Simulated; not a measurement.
# Debugging a calculation of SiO$_{2}$

Someone meant to compute SiO$_{2}$ with LDA, plane waves and PAW and wrote this input.

```yaml
crystal:
  lattice:
    - [-2.37405, 2.37405, 3.744]
    - [2.37405, -2.37405, 3.744]
    - [2.37405, 2.37405, -3.744]
  atoms:
    - { symbol: Si, position: [0.0, 0.0, 0.0], spin: 2.0 }
    - { symbol: Si, position: [0.75, 0.25, 0.5] }
    - { symbol: O, position: [0.99838, 0.625, 0.87338] }
    - { symbol: O, position: [0.375, 0.24838, 0.37338] }
    - { symbol: O, position: [0.75162, 0.125, 0.12662] }
    - { symbol: O, position: [0.875, 0.00162, 0.62662] }
basis:
  ecutwfc: 420
kpoints:
  mp_grid: { grid: [8, 8, 8] }
hamiltonian:
  xc: lda
scf:
  occupations: { method: gaussian, width: 0.02 }
output:
  forces: true
  stress: true
  eigenvalues: true
  populations: true
magnetization:
  spin_polarized: false
```

Command:

```bash
dft run input.yaml --threads 1 --pin off --max-ram 2560MiB --backend cpu --events-out ev --progress --plain --runs-dir out
```

The program printed:

```text
Error: inconsistent input (magnetization.spin_polarized): false but per-atom `spin:`, `per_species`, `initial_magnetization`, `magnetic_field`, or `spin_locking` is set
```

Task: What is wrong, and how is it cured?

Result: The fault is starting moments without spin polarisation. Moments need two spin channels. The cure is the moments removed, as this run is meant to be without spin (a magnetic crystal would need spin polarisation switched on instead).

The change to the input:

```diff
 crystal:
   atoms:
-    - { symbol: Si, position: [0.0, 0.0, 0.0], spin: 2.0 }
+    - { symbol: Si, position: [0.0, 0.0, 0.0] }
-magnetization:
-  spin_polarized: false
```

Result of the mended run: a pressure of -2.94 GPa, a largest force of 0.288 eV/Å, a gap on the mesh of 5.82 eV.

The mended run took 11 s on 1 thread of Intel(R) Xeon(R) Platinum 8375C CPU @ 2.90GHz (Ice Lake), on a shared host, peak memory 0.4 GiB.

This form isn't the usual stable structure of the compound.